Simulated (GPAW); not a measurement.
# NdSb (Fm-3m) in GPAW: a series of runs

Runs on NdSb. Level: PBE. Tasks: single point.

All numbers are computed with GPAW 26.7.0; they aren't measurements. Logs are shortened: lines on timing, memory, paths and dates and some standing lists are left out, and cuts for length are marked. The log counts tension as positive stress, the text compression.

### Step 1. The crystal as given

It takes space group Fm-3m (No. 225, cubic). Conventional cell: a = 6.338 Å, b = 6.338 Å, c = 6.338 Å, α = 90.00°, β = 90.00°, γ = 90.00°. Nd (site symmetry m-3m) is surrounded by 6 Sb at 3.17 Å. Sb (site symmetry m-3m) has 6 Nd at 3.17 Å as nearest neighbours.

### Step 2. Single point, PBE, collinear spin, ferromagnetic start

Input file run.py:

```python
from ase import Atoms
from ase.dft.bandgap import bandgap
from ase.io import write
from ase.units import GPa
from gpaw import GPAW, PW

atoms = Atoms(['Nd', 'Sb'],
              cell=[[0.0, 3.169, 3.169],
                    [3.169, 0.0, 3.169],
                    [3.169, 3.169, 0.0]],
              scaled_positions=[[0.0, 0.0, 0.0],
                                [0.5, 0.5, 0.5]],
              pbc=True)
atoms.set_initial_magnetic_moments([4.5, 0.0])

calc = GPAW(mode=PW(800),
            xc='PBE',
            kpts={'size': (7, 7, 7), 'gamma': True},
            occupations={'name': 'fermi-dirac', 'width': 0.05},
            nbands=29,
            convergence={'density': 1e-05, 'energy': 1e-05},
            maxiter=150,
            txt='gpaw.txt')
atoms.calc = calc
energy = atoms.get_potential_energy()
forces = atoms.get_forces()
stress = atoms.get_stress()
calc.write('gs.gpw')
write('result.traj', atoms)
print(f'Energy: {energy:.6f} eV')
print('Forces (eV/A):')
print(forces.round(4))
print('Stress (GPa):', (stress / GPa).round(3))
print('Moments:', calc.get_magnetic_moments().round(3))
print('Fermi level:', round(calc.get_fermi_level(), 4), 'eV')
print(f'Gap: {bandgap(calc)[0]:.4f} eV, direct: {bandgap(calc, direct=True)[0]:.4f} eV')
```

Potentials or basis: GPAW PAW data sets (gpaw-data 1.2.1), pw.

Run with:

```sh
> OMP_NUM_THREADS=1 python run.py
```

gpaw.txt:

```text
__  _  _
 | _ |_)|_||  |
 |__||  | ||/\| - 26.7.0

Input parameters:
  mode=PW(ecut=800.0),
  convergence={'density': 1e-05, 'energy': 1e-05},
  kpts=MonkhorstPack(size=(7, 7, 7), gamma=True),
  maxiter=150,
  nbands=29,
  occupations=Occupations(name='fermi-dirac', width=0.05),
  xc=XC(name='PBE')

Diagonalizing LCAO Hamiltonian
Converting LCAO to pw mode

                 Sb

       Nd

Atoms  # Å, Bohr magnetons
|   | symbol |        x |        y |        z |    initial magnetic moments |
|---|--------|----------|----------|----------|-----------------------------|
| 0 |     Nd | 0.000000 | 0.000000 | 0.000000 | ( 0.0000,  0.0000,  4.5000) |
| 1 |     Sb | 3.169000 | 3.169000 | 3.169000 | ( 0.0000,  0.0000,  0.0000) |

Unit cell  # Å
| periodic |        x |        y |        z |  lengths |    angles |
|----------|----------|----------|----------|----------|-----------|
|      yes | 0.000000 | 3.169000 | 3.169000 | 4.481643 | 60.000000 |
|      yes | 3.169000 | 0.000000 | 3.169000 | 4.481643 | 60.000000 |
|      yes | 3.169000 | 3.169000 | 0.000000 | 4.481643 | 60.000000 |

Number of symmetries: 48
Symmetry operations  # r_c * U_cc + t_c -> r_c
|    | kind |            matrix            |
|----|------|------------------------------|
|  0 |  σ   |  1, 0, 0,  1, 0,-1,  1,-1, 0 |
|  1 |  C2  |  1, 0, 0,  1,-1, 0,  1, 0,-1 |
|  2 |  E   |  1, 0, 0,  0, 1, 0,  0, 0, 1 |
|  3 |  σ   |  1, 0, 0,  0, 0, 1,  0, 1, 0 |
|  4 |  C4  |  1, 0,-1,  1, 0, 0,  1,-1, 0 |
|  5 |  S6  |  1, 0,-1,  1,-1, 0,  1, 0, 0 |
|  6 |  σ   |  1, 0,-1,  0, 1,-1,  0, 0,-1 |
|  7 |  C3  |  1, 0,-1,  0, 0,-1,  0, 1,-1 |
|  8 |  S6  |  1,-1, 0,  1, 0, 0,  1, 0,-1 |
|  9 |  C4  |  1,-1, 0,  1, 0,-1,  1, 0, 0 |
| 10 |  C3  |  1,-1, 0,  0,-1, 1,  0,-1, 0 |
| 11 |  σ   |  1,-1, 0,  0,-1, 0,  0,-1, 1 |
| 12 |  σ   |  0, 1, 0,  1, 0, 0,  0, 0, 1 |
| 13 |  C4  |  0, 1, 0,  0, 1,-1, -1, 1, 0 |
| 14 |  C3  |  0, 1, 0,  0, 0, 1,  1, 0, 0 |
| 15 |  S6  |  0, 1, 0, -1, 1, 0,  0, 1,-1 |
| 16 |  C2  |  0, 1,-1,  1, 0,-1,  0, 0,-1 |
| 17 |  σ   |  0, 1,-1,  0, 1, 0, -1, 1, 0 |
| 18 |  S4  |  0, 1,-1,  0, 0,-1,  1, 0,-1 |
| 19 |  C4  |  0, 1,-1, -1, 1, 0,  0, 1, 0 |
| 20 |  C3  |  0, 0, 1,  1, 0, 0,  0, 1, 0 |
| 21 |  σ   |  0, 0, 1,  0, 1, 0,  1, 0, 0 |
| 22 |  S6  |  0, 0, 1,  0,-1, 1, -1, 0, 1 |
| 23 |  C4  |  0, 0, 1, -1, 0, 1,  0,-1, 1 |
| 24 |  S4  |  0, 0,-1,  1, 0,-1,  0, 1,-1 |
| 25 |  C3  |  0, 0,-1,  0, 1,-1,  1, 0,-1 |
| 26 |  C2  |  0, 0,-1,  0,-1, 0, -1, 0, 0 |
| 27 |  S6  |  0, 0,-1, -1, 0, 0,  0,-1, 0 |
| 28 |  S4  |  0,-1, 1,  1,-1, 0,  0,-1, 0 |
| 29 |  C4  |  0,-1, 1,  0, 0, 1, -1, 0, 1 |
| 30 |  C2  |  0,-1, 1,  0,-1, 0,  1,-1, 0 |
| 31 |  σ   |  0,-1, 1, -1, 0, 1,  0, 0, 1 |
| 32 |  C3  |  0,-1, 0,  1,-1, 0,  0,-1, 1 |
| 33 |  S6  |  0,-1, 0,  0, 0,-1, -1, 0, 0 |
| 34 |  S4  |  0,-1, 0,  0,-1, 1,  1,-1, 0 |
| 35 |  C2  |  0,-1, 0, -1, 0, 0,  0, 0,-1 |
| 36 |  C2  | -1, 1, 0,  0, 1, 0,  0, 1,-1 |
| 37 |  S6  | -1, 1, 0,  0, 1,-1,  0, 1, 0 |
| 38 |  S4  | -1, 1, 0, -1, 0, 1, -1, 0, 0 |
[... 114 lines left out ...]
  niter=2

density mixing:
  MSR1-Mixer
  Pratt-step length: 0.05
  Maximum mixing coefficient: 0.75
  Old densities: 10
  SVD Regularization: 0.005
  Good broyden scale: 1.0
  Trust region scale: 1.0
  Backstep threshold: 4.0
  History deletion threshold: 6.0
  Fourier metric: weight=20.0, sigma=0.015

occupation numbers:
  Fermi-Dirac:
    width: 0.0500  # eV

poisson solver:
  ecut: 6400.0  # eV

xc functional:
  name: PBE with 2 nearest neighbor stencil

convergence criteria:
- Maximum integral of absolute [dens]ity change: 1e-05 electrons / valence electron
- Maximum [total energy] change in last 3 cyles: 1e-05 eV / valence electron
- Maximum integral of absolute [eigenst]ate change: 4e-08 eV^2 / valence electron
maximum number of iterations: 150

SCF iterations
|iter     | |      energy | eigst |  dens |  magmom |
|---------|-|-------------|-------|-------|---------|
|iter:   1| |  -33.051726 | +0.67 |       |  +4.4818|
|iter:   2| |  -21.464657 | -0.92 | -0.41 |  +4.2837|
|iter:   3| | -122.005162 | +0.97 | -0.46 |  +2.3982|
|iter:   4| |  -15.899764 | +0.02 | -0.17 |  +2.5862|
|iter:   5| |  -13.011829 | -0.51 | -0.40 |  +3.4499|
|iter:   6| |  -12.225539 | -1.93 | -1.00 |  +3.3431|
|iter:   7| |  -12.120763 | -2.53 | -1.22 |  +3.3321|
|iter:   8| |  -11.934179 | -2.15 | -1.30 |  +3.1985|
|iter:   9| |  -11.938279 | -3.59 | -1.81 |  +3.1482|
|iter:  10| |  -11.942891 | -3.97 | -1.98 |  +3.0772|
|iter:  11| |  -11.943222 | -4.76 | -2.28 |  +3.0764|
|iter:  12| |  -11.943349 | -5.27 | -2.79 |  +3.0828|
|iter:  13| |  -11.943576 | -5.54 | -2.71 |  +3.0949|
|iter:  14| |  -11.943532c| -5.83 | -2.98 |  +3.1044|
|iter:  15| |  -11.943590c| -6.60 | -3.43 |  +3.1063|
|iter:  16| |  -11.943557c| -7.29 | -3.81 |  +3.1071|
|iter:  17| |  -11.943556c| -7.73c| -4.10 |  +3.1079|
|iter:  18| |  -11.943552c| -7.77c| -4.81 |  +3.1080|
|iter:  19| |  -11.943551c| -7.75c| -5.15c|  +3.1080|

Converged in 19 steps
Energy contributions relative to reference atoms: (reference = -438162.452774)

Energy contributions:
  Kinetic:         -39.605598
  Coulomb:          31.549317
  Zero:              1.889127
  External:          0.000000
  Xc:               -5.684205
  Entropy:          -0.184385
  Spinorbit:         0.000000
  ----------------------------
  Free energy:     -12.035744
  Extrapolated:    -11.943551

dipole moment: (-38.820135, -38.820135, -38.820135)  # |e|*Ang

Total magnetic moment: (0.000000, 0.000000, 3.108049)

Local magnetic moments
|        x |        y |         z |
|----------|----------|-----------|
| 0.000000 | 0.000000 |  3.096646 |  # Nd   0
| 0.000000 | 0.000000 | -0.088226 |  # Sb   1

Fermi level: 7.446
Eigenvalues  # (at kpt = [0.000, 0.000, 0.000])
| band index |      eig [eV] | occ [0-1] |      eig [eV] | occ [0-1] |
|------------|---------------|-----------|---------------|-----------|
|          0 |       -29.687 |     1.000 |       -28.172 |     1.000 |
|        ... |               |           |               |           |
|          4 |       -20.141 |     1.000 |       -20.164 |     1.000 |
|          5 |       -20.141 |     1.000 |       -20.164 |     1.000 |
|          6 |       -10.739 |     1.000 |        -9.611 |     1.000 |
|          7 |       -10.739 |     1.000 |        -9.611 |     1.000 |
|          8 |       -10.739 |     1.000 |        -9.611 |     1.000 |
|          9 |        -1.584 |     1.000 |        -1.638 |     1.000 |
[... 8 lines left out ...]
|         18 |         9.028 |     0.000 |         9.727 |     0.000 |
|         19 |         9.028 |     0.000 |         9.727 |     0.000 |
|        ... |               |           |               |           |
|         28 |        20.528 |     0.000 |        20.909 |     0.000 |

No gap
No difference between direct/indirect transitions

Forces  # eV/Ang
|       x |       y |        z |
|---------|---------|----------|
| 0.00000 | 0.00000 |  0.00000 |  # Nd   0
| 0.00000 | 0.00000 | -0.00000 |  # Sb   1

Stress tensor  # eV/Ang^3
|         x |         y |         z |
|-----------|-----------|-----------|
| -0.010731 | -0.000000 |  0.000000 |
| -0.000000 | -0.010731 | -0.000000 |
|  0.000000 | -0.000000 | -0.010731 |

# Writing to gs.gpw (mode='')
```

Run time: 2.8 min. Hardware: 1 thread of Arm Neoverse V1, shared host; peak memory 0.29 GiB.

Results:

```yaml
Free_energy: -12.0357 eV
Pressure: 1.7 GPa
Band_gap_on_the_k_mesh: none (metal or under the smearing width)
Net_moment: 3.11 μB per cell
Site_moments: Nd +3.10; Sb -0.09 μB
```

Caveat: one-centre terms of the f shell are cut off; the magnetic or orbital state may not be the lowest; spin-orbit coupling is left out, which moves the levels of the heavy elements; without U or exact exchange the f levels are misplaced, which can close gaps and shift moments and volumes. The state reached can hang on the start; a lower one may exist.

### Step 3. Single point, PBE, collinear spin, ferromagnetic start

Input file run.py:

```python
from ase.dft.bandgap import bandgap
from ase.io import read, write
from ase.units import GPa
from gpaw import GPAW, PW

atoms = read('NdSb.xyz')
atoms.set_initial_magnetic_moments([3.0, 0.0])

calc = GPAW(mode=PW(800),
            xc='PBE',
            kpts={'size': (7, 7, 7), 'gamma': True},
            occupations={'name': 'methfessel-paxton', 'order': 0, 'width': 0.016},
            nbands=29,
            convergence={'density': 1e-05, 'energy': 1e-05},
            maxiter=150,
            txt='gpaw.txt')
atoms.calc = calc
energy = atoms.get_potential_energy()
forces = atoms.get_forces()
stress = atoms.get_stress()
calc.write('gs.gpw')
write('result.traj', atoms)
print(f'Energy: {energy:.6f} eV')
print('Forces (eV/A):')
print(forces.round(4))
print('Stress (GPa):', (stress / GPa).round(3))
print('Moments:', calc.get_magnetic_moments().round(3))
print('Fermi level:', round(calc.get_fermi_level(), 4), 'eV')
print(f'Gap: {bandgap(calc)[0]:.4f} eV, direct: {bandgap(calc, direct=True)[0]:.4f} eV')
```

Input file NdSb.xyz:

```xyz
2
Lattice="0.0000000000 3.1690000000 3.1690000000 3.1690000000 0.0000000000 3.1690000000 3.1690000000 3.1690000000 0.0000000000" Properties=species:S:1:pos:R:3 pbc="T T T"
Nd     0.0000000000      0.0000000000      0.0000000000
Sb     3.1690000000      3.1690000000      3.1690000000
```

Potentials or basis: GPAW PAW data sets (gpaw-data 1.2.1), pw.

Run with:

```sh
> OMP_NUM_THREADS=1 python run.py
```

Wall time 2.5 min (1 thread of Arm Neoverse V1, shared host); peak memory 0.29 GiB.

The run converged. Its results:

| Property | Result |
| --- | --- |
| Free energy | -11.9159 eV |
| Pressure | 1.4 GPa |
| Band gap on the k mesh | none (metal or under the smearing width) |
| Net moment | 3.09 μB per cell |
| Site moments | Nd +3.09; Sb -0.09 μB |

Levels at points of the mesh, in eV from the Fermi level:
Spin up:
```csv
k point,band 12,band 13,band 14,band 15,band 16,band 17,band 18,band 19,band 20,band 21
"(0.00, 0.00, 0.00)",-0.48,-0.48,-0.13,0.06,0.06,0.06,1.59,1.59,1.59,1.83
```
Spin down:
```csv
k point,band 11,band 12,band 13,band 14,band 15,band 16
"(0.00, 0.00, 0.00)",0.45,0.45,0.45,1.96,1.96,1.96
```

Caveat: one-centre terms of the f shell are cut off; the magnetic or orbital state may not be the lowest; spin-orbit coupling is left out, which moves the levels of the heavy elements; without U or exact exchange the f levels are misplaced, which can close gaps and shift moments and volumes.
